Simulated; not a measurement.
# LiFeAs (P4/nmm): equation of state

An exercise on one series of results from a longer session: the logs are not shown, and one member is left open.

Computed with an electronic-structure code (DFT PBE, scalar-relativistic, plane waves, PAW, unless a step's input says otherwise).

Spin polarisation is switched off on purpose; where the compound carries moments, volume, stiffness and gap are then not the real material's.

### The structure to begin with

The structure is tetragonal, space group P4/nmm (No. 129). Conventional cell: a = 3.783 Å, b = 3.783 Å, c = 6.110 Å, α = 90.00°, β = 90.00°, γ = 90.00°. Li (site symmetry 4mm) has 5 As at 2.70 to 2.76 Å and 4 Fe at 2.78 Å as nearest neighbours. Fe (site symmetry -4m2) has 4 As at 2.33 Å and 4 Fe at 2.67 Å as nearest neighbours. As (site symmetry 4mm) is surrounded by 4 Fe at 2.33 Å and 5 Li at 2.70 to 2.76 Å.

As a file:

```
Li Fe As
1.0
     3.78278    0.00000    0.00000
     0.00000    3.78278    0.00000
     0.00000    0.00000    6.10990
Li Fe As
2 2 2
Direct
  0.50000 0.00000 0.66658
  0.00000 0.50000 0.33342
  0.00000 0.00000 0.00000
  0.50000 0.50000 0.00000
  0.50000 0.00000 0.22396
  0.00000 0.50000 0.77604
```

This cell comes from an earlier session at PBE: 14.572 Å³/atom at 0.01 GPa, on a 10×10×6 mesh.

Volume factors to run: 0.980, 1.020, 0.960, 1.040.

Set-up of the first run:

input.yaml reads:

```yaml
crystal:
  lattice:
    - [3.7573931687, 0.0, 0.0]
    - [0.0, 3.7573931687, 0.0]
    - [0.0, 0.0, 6.0688893752]
  atoms:
    - { symbol: Li, position: [0.5, 0.0, 0.6665770302] }
    - { symbol: Li, position: [0.0, 0.5, 0.3334229698] }
    - { symbol: Fe, position: [0.0, 0.0, 0.0] }
    - { symbol: Fe, position: [0.5, 0.5, 0.0] }
    - { symbol: As, position: [0.5, 0.0, 0.2239621369] }
    - { symbol: As, position: [0.0, 0.5, 0.7760378631] }
basis:
  ecutwfc: 420
  ecutrho_ratio: 4
kpoints:
  mp_grid: { grid: [10, 10, 6] }
hamiltonian:
  xc: pbe
scf:
  occupations: { method: gaussian, width: 0.05 }
output:
  forces: true
  stress: true
  eigenvalues: true
relax:
  f_tol: 0.01
  max_steps: 40
  cell: { stress_tol: 0.1, fix: [volume] }
```

Run with:

```console
$ dft run input.yaml --threads 1 --pin off --max-ram 2560MiB --backend cpu --events-out ev --progress --plain --runs-dir out
```

Steps of the session up to this table: Scaling the volume by 0.980; Scaling the volume by 1.020; Scaling the volume by 0.960; At 1.040 of the relaxed volume.

One table of the session follows, with a row left open; its other results are not shown here.

It belongs to the step «Energy and pressure against volume». 

```
volume (Å³/atom)  energy (meV/atom)  pressure (GPa)
          13.989               5.33            2.99
          14.280               1.30            1.42
          14.572               0.00            0.01
          14.863                  ?               ?
          15.154               4.34           -2.29
```

Q: Estimate the row for volume (Å³/atom) = 14.863 from the others.

Worked estimate for «energy (meV/atom)». A straight line through the neighbours (14.572, 0.00) and (15.154, 4.34) gives 0.00 + (4.34 − 0.00) × (14.863 − 14.572) / (15.154 − 14.572) = 2.17; a parabola fitted to 3 rows on both sides gives 1.02.

**Answer.** energy (meV/atom): 1.11; pressure (GPa): -1.22. In «energy (meV/atom)» the line misses by +1.06 and the parabola by -0.09.

Timing: 5 of the runs behind this (inputs of 6 atoms) needed 35 to 75 s of wall time each (median 36 s), on one thread of Intel Xeon 6975P-C (Granite Rapids). The hosts were shared with other jobs. The program was a development build.
